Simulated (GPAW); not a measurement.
# CdF2 (Fm-3m) in GPAW: a series of runs, part 2 of 2

GPAW 26.7.0. Earlier steps stand in the parts before.

### 4 Band structure, LDA

run.py reads:

```python
from ase import Atoms
from ase.dft.bandgap import bandgap
from ase.io import write
from ase.units import GPa
from gpaw import GPAW, PW

atoms = Atoms(['Cd', 'F', 'F'],
              cell=[[0.0, 2.694, 2.694],
                    [2.694, 0.0, 2.694],
                    [2.694, 2.694, 0.0]],
              scaled_positions=[[0.0, 0.0, 0.0],
                                [0.75, 0.75, 0.75],
                                [0.25, 0.25, 0.25]],
              pbc=True)

calc = GPAW(mode=PW(800),
            xc='LDA',
            kpts={'size': (9, 9, 9), 'gamma': True},
            occupations={'name': 'fermi-dirac', 'width': 0.05},
            nbands=24,
            convergence={'density': 1e-05, 'energy': 1e-05},
            maxiter=150,
            txt='gpaw.txt')
atoms.calc = calc
energy = atoms.get_potential_energy()
forces = atoms.get_forces()
stress = atoms.get_stress()
calc.write('gs.gpw')
write('result.traj', atoms)
print(f'Energy: {energy:.6f} eV')
print('Forces (eV/A):')
print(forces.round(4))
print('Stress (GPa):', (stress / GPa).round(3))
print('Fermi level:', round(calc.get_fermi_level(), 4), 'eV')
print(f'Gap: {bandgap(calc)[0]:.4f} eV, direct: {bandgap(calc, direct=True)[0]:.4f} eV')

path = atoms.cell.bandpath('GXWKGLUWLK,UX', npoints=80, eps=1e-4)
bs_calc = calc.fixed_density(kpts=path, symmetry='off', nbands=35,
                             convergence={'bands': 'CBM+6.0', 'eigenstates': 1e-6}, txt='bands.txt')
bs = bs_calc.band_structure()
bs.write('bs.json')
print(f'Gap on the path: {bandgap(bs_calc)[0]:.4f} eV')
```

Potentials or basis: the program's PAW data sets (release 1.2.1) made for this functional, pw.

Command:

```bash
$ OMP_NUM_THREADS=1 python run.py
```

gpaw.txt:

```text
__  _  _
 | _ |_)|_||  |
 |__||  | ||/\| - 26.7.0

Input parameters:
  mode=PW(ecut=800.0),
  convergence={'density': 1e-05, 'energy': 1e-05},
  kpts=MonkhorstPack(size=(9, 9, 9), gamma=True),
  maxiter=150,
  nbands=24,
  occupations=Occupations(name='fermi-dirac', width=0.05),
  xc=XC(name='LDA')

Diagonalizing LCAO Hamiltonian
Converting LCAO to pw mode

                    F

           F

       Cd

Atoms  # Å, Bohr magnetons
|   | symbol |        x |        y |        z |    initial magnetic moments |
|---|--------|----------|----------|----------|-----------------------------|
| 0 |     Cd | 0.000000 | 0.000000 | 0.000000 | ( 0.0000,  0.0000,  0.0000) |
| 1 |      F | 4.041000 | 4.041000 | 4.041000 | ( 0.0000,  0.0000,  0.0000) |
| 2 |      F | 1.347000 | 1.347000 | 1.347000 | ( 0.0000,  0.0000,  0.0000) |

Unit cell  # Å
| periodic |        x |        y |        z |  lengths |    angles |
|----------|----------|----------|----------|----------|-----------|
|      yes | 0.000000 | 2.694000 | 2.694000 | 3.809891 | 60.000000 |
|      yes | 2.694000 | 0.000000 | 2.694000 | 3.809891 | 60.000000 |
|      yes | 2.694000 | 2.694000 | 0.000000 | 3.809891 | 60.000000 |

Number of symmetries: 48
Symmetry operations  # r_c * U_cc + t_c -> r_c
|    | kind |            matrix            |
|----|------|------------------------------|
|  0 |  σ   |  1, 0, 0,  1, 0,-1,  1,-1, 0 |
|  1 |  C2  |  1, 0, 0,  1,-1, 0,  1, 0,-1 |
|  2 |  E   |  1, 0, 0,  0, 1, 0,  0, 0, 1 |
|  3 |  σ   |  1, 0, 0,  0, 0, 1,  0, 1, 0 |
|  4 |  C4  |  1, 0,-1,  1, 0, 0,  1,-1, 0 |
|  5 |  S6  |  1, 0,-1,  1,-1, 0,  1, 0, 0 |
|  6 |  σ   |  1, 0,-1,  0, 1,-1,  0, 0,-1 |
|  7 |  C3  |  1, 0,-1,  0, 0,-1,  0, 1,-1 |
|  8 |  S6  |  1,-1, 0,  1, 0, 0,  1, 0,-1 |
|  9 |  C4  |  1,-1, 0,  1, 0,-1,  1, 0, 0 |
| 10 |  C3  |  1,-1, 0,  0,-1, 1,  0,-1, 0 |
| 11 |  σ   |  1,-1, 0,  0,-1, 0,  0,-1, 1 |
| 12 |  σ   |  0, 1, 0,  1, 0, 0,  0, 0, 1 |
| 13 |  C4  |  0, 1, 0,  0, 1,-1, -1, 1, 0 |
| 14 |  C3  |  0, 1, 0,  0, 0, 1,  1, 0, 0 |
| 15 |  S6  |  0, 1, 0, -1, 1, 0,  0, 1,-1 |
| 16 |  C2  |  0, 1,-1,  1, 0,-1,  0, 0,-1 |
| 17 |  σ   |  0, 1,-1,  0, 1, 0, -1, 1, 0 |
| 18 |  S4  |  0, 1,-1,  0, 0,-1,  1, 0,-1 |
| 19 |  C4  |  0, 1,-1, -1, 1, 0,  0, 1, 0 |
| 20 |  C3  |  0, 0, 1,  1, 0, 0,  0, 1, 0 |
| 21 |  σ   |  0, 0, 1,  0, 1, 0,  1, 0, 0 |
| 22 |  S6  |  0, 0, 1,  0,-1, 1, -1, 0, 1 |
| 23 |  C4  |  0, 0, 1, -1, 0, 1,  0,-1, 1 |
| 24 |  S4  |  0, 0,-1,  1, 0,-1,  0, 1,-1 |
| 25 |  C3  |  0, 0,-1,  0, 1,-1,  1, 0,-1 |
| 26 |  C2  |  0, 0,-1,  0,-1, 0, -1, 0, 0 |
| 27 |  S6  |  0, 0,-1, -1, 0, 0,  0,-1, 0 |
| 28 |  S4  |  0,-1, 1,  1,-1, 0,  0,-1, 0 |
| 29 |  C4  |  0,-1, 1,  0, 0, 1, -1, 0, 1 |
| 30 |  C2  |  0,-1, 1,  0,-1, 0,  1,-1, 0 |
| 31 |  σ   |  0,-1, 1, -1, 0, 1,  0, 0, 1 |
| 32 |  C3  |  0,-1, 0,  1,-1, 0,  0,-1, 1 |
| 33 |  S6  |  0,-1, 0,  0, 0,-1, -1, 0, 0 |
| 34 |  S4  |  0,-1, 0,  0,-1, 1,  1,-1, 0 |
| 35 |  C2  |  0,-1, 0, -1, 0, 0,  0, 0,-1 |
| 36 |  C2  | -1, 1, 0,  0, 1, 0,  0, 1,-1 |
| 37 |  S6  | -1, 1, 0,  0, 1,-1,  0, 1, 0 |
| 38 |  S4  | -1, 1, 0, -1, 0, 1, -1, 0, 0 |
| 39 |  C3  | -1, 1, 0, -1, 0, 0, -1, 0, 1 |
| 40 |  S6  | -1, 0, 1,  0, 0, 1,  0,-1, 1 |
| 41 |  C2  | -1, 0, 1,  0,-1, 1,  0, 0, 1 |
| 42 |  C3  | -1, 0, 1, -1, 1, 0, -1, 0, 0 |
| 43 |  S4  | -1, 0, 1, -1, 0, 0, -1, 1, 0 |
| 44 |  C2  | -1, 0, 0,  0, 0,-1,  0,-1, 0 |
| 45 |  i   | -1, 0, 0,  0,-1, 0,  0, 0,-1 |
| 46 |  σ   | -1, 0, 0, -1, 1, 0, -1, 0, 1 |
| 47 |  C2  | -1, 0, 0, -1, 0, 1, -1, 1, 0 |

BZ-sampling:
  Number of BZ points: 729
  Number of IBZ points: 35

  Monkhorst-Pack size: [9, 9, 9]
  Monkhorst-Pack shift: [0, 0, 0]

K-points  # in reciprocal-cell coordinates
|     |                                coordinates |     weight |
|-----|--------------------------------------------|------------|
|   0 | (  0.00000000,   0.00000000,   0.00000000) | 0.00137174 |
|   1 | (  0.11111111,   0.11111111,   0.00000000) | 0.00823045 |
|   2 | (  0.11111111,   0.11111111,   0.11111111) | 0.01097394 |
|   3 | (  0.22222222,   0.11111111,   0.11111111) | 0.01646091 |
|   4 | (  0.22222222,   0.22222222,   0.00000000) | 0.00823045 |
|   5 | (  0.22222222,   0.22222222,   0.11111111) | 0.03292181 |
|   6 | (  0.22222222,   0.22222222,   0.22222222) | 0.01097394 |
|   7 | (  0.33333333,   0.22222222,   0.11111111) | 0.03292181 |
|   8 | (  0.33333333,   0.22222222,   0.22222222) | 0.03292181 |
|   9 | (  0.33333333,   0.33333333,  -0.33333333) | 0.01646091 |
| ... |                                            |            |
|  34 | (  0.44444444,   0.44444444,   0.44444444) | 0.01097394 |

Plane wave coefficients: 2020
Cutoff: 800.0 eV

Spin-components: 1 (collinear spins)
Bands:           24
Projectors:      16
Spin-degeneracy: 2
Datatype:        complex128

Parallelization:
  kpt:    1
  domain: 1
  band:   1

Density:
  Valence electrons: 26.0
  Components: 1
  Grid points: [25 25 25]
  Charge: 0.0  # |e|

Potential:
  Grid points: [25 25 25]

species:
  Cd:
    name:    Cadmium
    Z:       48.0
    valence: 12
    core:    36
    charge:  0.0  # [|e|]
    compensation charges:
      type: gauss
      rc: 0.38  # [Å]
      lmax: 2
    cutoffs:
      filter: 2.12  # [Å]
      core: 2.62  # [Å]
    projectors
    | kind |    occ | energy [eV] | rcut [Å] |
    |------|--------|-------------|----------|
    |   5s |  2.000 |      -5.950 |    1.191 |
    |   5p |  0.000 |      -1.328 |    1.228 |
    |   4d | 10.000 |     -11.904 |    1.164 |
    |    s |        |      21.261 |    1.191 |
    |    p |        |      25.883 |    1.228 |
    |    d |        |      15.307 |    1.164 |

    Using partial waves for Cd as LCAO basis

  F:
    name:    Fluorine
    Z:       9.0
    valence: 7
    core:    2
    charge:  0.0  # [|e|]
    compensation charges:
      type: gauss
      rc: 0.20  # [Å]
      lmax: 2
    cutoffs:
      filter: 1.14  # [Å]
      core: 0.74  # [Å]
    projectors
    | kind |    occ | energy [eV] | rcut [Å] |
    |------|--------|-------------|----------|
    |   2s |  2.000 |     -29.647 |    0.635 |
    |   2p |  5.000 |     -11.293 |    0.635 |
    |    s |        |      -2.435 |    0.635 |
    |    p |        |      15.918 |    0.635 |
    |    d |        |       0.000 |    0.635 |

    Using partial waves for F as LCAO basis

Reference energy: -157433.884236  # eV

eigensolver:
  PPCG
  Converge bands: occupied
  niter=2

density mixing:
  MSR1-Mixer
  Pratt-step length: 0.05
  Maximum mixing coefficient: 0.75
  Old densities: 10
  SVD Regularization: 0.005
  Good broyden scale: 1.0
  Trust region scale: 1.0
  Backstep threshold: 4.0
  History deletion threshold: 6.0
  Fourier metric: weight=20.0, sigma=0.015

occupation numbers:
  Fermi-Dirac:
    width: 0.0500  # eV

poisson solver:
  ecut: 6400.0  # eV

xc functional:
  name: None

convergence criteria:
[... 6 lines left out ...]
|iter     | |      energy | eigst |  dens |
|---------|-|-------------|-------|-------|
|iter:   1| |  -14.358562 | -0.65 |       |
|iter:   2| |  -13.988852 | -2.35 | -1.07 |
|iter:   3| |  -12.926339 | -0.87 | -1.12 |
|iter:   4| |  -12.896566 | -2.90 | -1.57 |
|iter:   5| |  -12.887769 | -3.62 | -1.89 |
|iter:   6| |  -12.887771 | -5.77 | -3.08 |
|iter:   7| |  -12.887774c| -6.47 | -3.46 |
|iter:   8| |  -12.887774c| -7.64c| -4.91 |
|iter:   9| |  -12.887774c| -8.26c| -5.48c|

Converged in 9 steps
Energy contributions relative to reference atoms: (reference = -157433.884236)

Energy contributions:
  Kinetic:          28.275112
  Coulomb:         -25.279524
  Zero:              0.056686
  External:          0.000000
  Xc:              -15.940048
  Entropy:          -0.000000
  Spinorbit:         0.000000
  ----------------------------
  Free energy:     -12.887774
  Extrapolated:    -12.887774

dipole moment: (-17.503271, -17.503271, -17.503271)  # |e|*Ang

Fermi level: 2.466
Eigenvalues  # (at kpt = [0.000, 0.000, 0.000])
| band index |      eig [eV] | occ [0-2] |
|------------|---------------|-----------|
|          0 |       -19.059 |     2.000 |
|        ... |               |           |
|          5 |        -2.832 |     2.000 |
|          6 |        -2.832 |     2.000 |
|          7 |         0.405 |     2.000 |
|          8 |         0.405 |     2.000 |
|          9 |         0.405 |     2.000 |
|         10 |         0.995 |     2.000 |
[... 8 lines left out ...]
|         19 |        20.972 |     0.000 |
|         20 |        24.488 |     0.000 |
|        ... |               |           |
|         23 |        24.856 |     0.000 |

Gap: 2.802 eV
Transition (v -> c):
  (s=0, k=16, n=12, [0.44, 0.22, -0.22]) -> (s=0, k=0, n=13, [0.00, 0.00, 0.00])
Direct/indirect transitions are different
Direct gap: 3.222 eV
Transition at: (s=0, k=0, n=12, [0.00, 0.00, 0.00])

Forces  # eV/Ang
|       x |        y |        z |
|---------|----------|----------|
| 0.00000 |  0.00000 |  0.00000 |  # Cd   0
| 0.00000 |  0.00000 | -0.00000 |  # F    1
| 0.00000 | -0.00000 |  0.00000 |  # F    2

Stress tensor  # eV/Ang^3
|        x |        y |        z |
|----------|----------|----------|
| 0.047193 | 0.000000 | 0.000000 |
| 0.000000 | 0.047193 | 0.000000 |
| 0.000000 | 0.000000 | 0.047193 |

# Writing to gs.gpw (mode='')
```

It took 61 s on 1 thread of Arm Neoverse V2, shared host; peak memory 0.34 GiB.

What came out:

| Quantity | Value |
| --- | --- |
| Free energy | -12.8878 eV |
| Pressure | -7.6 GPa |
| Band gap on the k mesh | 2.80 eV, indirect (least direct gap 3.22 eV) |
| Band gap along the path | 2.77 eV, indirect (least direct gap 3.22 eV) |

Levels at the corners of the path, in eV from the valence-band top:
```
point  band 10  band 11  band 12  band 13  band 14  band 15
    Γ    -1.04    -0.45    -0.45    -0.45     2.77    12.26
    X    -3.08    -0.56    -0.09    -0.09     7.73     9.31
    W    -1.57    -1.57    -0.65     0.00     7.80    11.06
    K    -2.34    -1.01    -0.37    -0.20     7.69    10.40
    Γ    -1.04    -0.45    -0.45    -0.45     2.77    12.26
    L    -1.93    -1.93    -0.37    -0.37     6.92     8.77
    U    -2.34    -1.01    -0.37    -0.20     7.69    10.40
    W    -1.57    -1.57    -0.65     0.00     7.80    11.06
    L    -1.93    -1.93    -0.37    -0.37     6.92     8.77
    K    -2.34    -1.01    -0.37    -0.20     7.69    10.40
    U    -2.34    -1.01    -0.37    -0.20     7.69    10.40
    X    -3.08    -0.56    -0.09    -0.09     7.73     9.31
```

### 5 Overview

| task | level | potentials or basis | k mesh | band path | band points | gap on the mesh (eV) |
| --- | --- | --- | --- | --- | --- | --- |
| equation of state | r2SCAN | GPAW PAW data sets (gpaw-data 1.2.1), pw | 9 × 9 × 9 | - | - | - |
| single point | TB-mBJ | GPAW PAW data sets for LDA (gpaw-data 1.2.1), pw | 10 × 10 × 10 | - | - | 6.59 |
| band structure | LDA | the program's PAW data sets (release 1.2.1) made for this functional, pw | 9 × 9 × 9 | GXWKGLUWLK,UX | 80 | 2.80 |

Alike in all rows: no spin polarisation; cell as given; cutoff (eV) 800; smearing fermi-dirac 0.05 eV.

Caveats: the PAW data sets were made with another functional, which shifts forces and pressure a little (some runs); a model potential gives levels but no total energy (some runs).

Absolute energies hang on the potentials; compare differences alone.
